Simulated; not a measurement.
**GaAs (F-43m), a vibration from a frozen displacement**

All numbers below come from DFT PBE, scalar-relativistic, plane waves, PAW. Cutoff 420 eV, Γ-centred 6×6×6 k-points, Gaussian smearing of 0.03 eV. No spin polarisation. Energies are free energies at this smearing, counted from the undisturbed cell; pressure is positive in compression.

Zero of the scan (relaxed at this level):

```yaml
crystal:
  lattice:
    - [5.74538, 0.00000, 0.00000]
    - [0.00000, -5.74538, 0.00000]
    - [0.00000, 0.00000, -5.74538]
  atoms:
    - { symbol: Ga, position: [0.00000, 0.00000, 0.00000] }
    - { symbol: Ga, position: [0.50000, 0.50000, 0.00000] }
    - { symbol: Ga, position: [0.50000, 0.00000, 0.50000] }
    - { symbol: Ga, position: [0.00000, 0.50000, 0.50000] }
    - { symbol: As, position: [0.75000, 0.75000, 0.75000] }
    - { symbol: As, position: [0.25000, 0.25000, 0.75000] }
    - { symbol: As, position: [0.25000, 0.75000, 0.25000] }
    - { symbol: As, position: [0.75000, 0.25000, 0.25000] }
```

Atom 5 (As) is moved by x along the Cartesian unit vector (0.000, 0.000, 1.000); the cell and all other atoms stay fixed. The cell's volume is 189.65 Å³; the moved atoms weigh 74.922 u together and the others 503.657 u. Some rows repeat others by symmetry and weren't run.

| x (Å) | ΔE (meV/cell) | total force on the moved atoms along the move (eV/Å) | pressure (GPa) |
| --- | --- | --- | --- |
| -0.2000 | 193.72 | 1.9174 | 0.3054 |
| -0.1800 | 157.22 | 1.7324 | 0.2446 |
| -0.1600 | 124.44 | 1.5454 | 0.1905 |
| -0.1400 | 95.42 | 1.3564 | 0.1432 |
| -0.1200 | 70.20 | 1.1657 | 0.1027 |
| -0.0800 | 31.26 | 0.7803 | 0.0415 |
| -0.0400 | 7.82 | 0.3911 | 0.0053 |
| 0.0000 | 0.00 | 0.0000 | -0.0066 |
| 0.0400 | 7.82 | -0.3911 | 0.0053 |
| 0.0800 | 31.26 | -0.7803 | 0.0415 |
| 0.1200 | 70.20 | -1.1657 | 0.1027 |
| 0.1400 | 95.42 | -1.3564 | 0.1432 |
| 0.1600 | 124.44 | -1.5454 | 0.1905 |
| 0.1800 | 157.22 | -1.7324 | 0.2446 |
| 0.2000 | 193.72 | -1.9174 | 0.3054 |

Task: What frequency belongs to this motion?

Result: The force constant is k = −dF/dx = 9.777 eV/Å², from the parabola through x = -0.0400, 0 and 0.0400. In every cell the moved atoms swing against the rest, so the mass is μ = m₁m₂/(m₁ + m₂) = 65.220 u, and ν̃ = 521.5 cm⁻¹ × √(|k|/μ) = 202 cm⁻¹. The pattern needn't be a normal mode: ν̃² is then a weighted mean of the squared nonzero frequencies at the zone centre of this cell, taken without macroscopic field, so it lies between the lowest and the highest of them.

Task: How far does the harmonic law reach?

Result: At x = -0.200 Å, kx²/2 = 195.55 meV against the computed 193.72 meV (-0.9 %): the well is still close to harmonic there.

Task: The pressure changes with x². What does that say about the frequency under compression?

Result: With E = k(V)x²/2, k ∝ V^(−2γ) and x scaling with the cell as V^(1/3), P − P0 = −∂E/∂V = (2γ − 2/3) ΔE/V. At x = 0.0800 Å, V(P − P0) = 189.65 × 0.04814 / 160.2 eV = 56.99 meV and ΔE = 31.26 meV, so γ = 1/3 + V(P − P0)/(2ΔE) = 1.24. This is the Grüneisen parameter of the motion under uniform scaling of the cell: shrinking the cell evenly by 1 % in volume raises the frequency by about 1.24 %.

Moving one As against its four Ga neighbours mainly stretches and compresses covalent bonds, which accounts for the stiff restoring force. The 202 cm⁻¹ shouldn't be read as the Raman-active optical frequency of GaAs, which is higher. Displacing a single As in the conventional cell also excites zone-boundary modes folded to its centre, and the soft transverse acoustic ones among them pull the average down.

The nearly harmonic well partly reflects the direction chosen. Along a cube axis the tetrahedral site symmetry makes x and -x equivalent, so the cubic term vanishes and only a slight softening of higher even order remains. Along a bond the cubic term is allowed, so the scan doesn't show that As moves harmonically in every direction.

The positive Grüneisen parameter fits bonds that stiffen as they shorten. Because stiffer modes weigh more in this average, it remains compatible with the well-known softening of the zone-boundary transverse acoustic modes of GaAs under pressure.

Cost: 8 of the runs behind this (PBE single point; inputs of 8 atoms) took 17 to 45 s of wall time each (median 39 s), on one thread of Intel Xeon Platinum 8375C (Ice Lake). Launch command: `dft run input.yaml --threads 1 --pin off --max-ram 2560MiB --backend cpu --events-out ev --progress --plain --runs-dir out`. The hosts were shared, so the times are rough. The program was a development build.
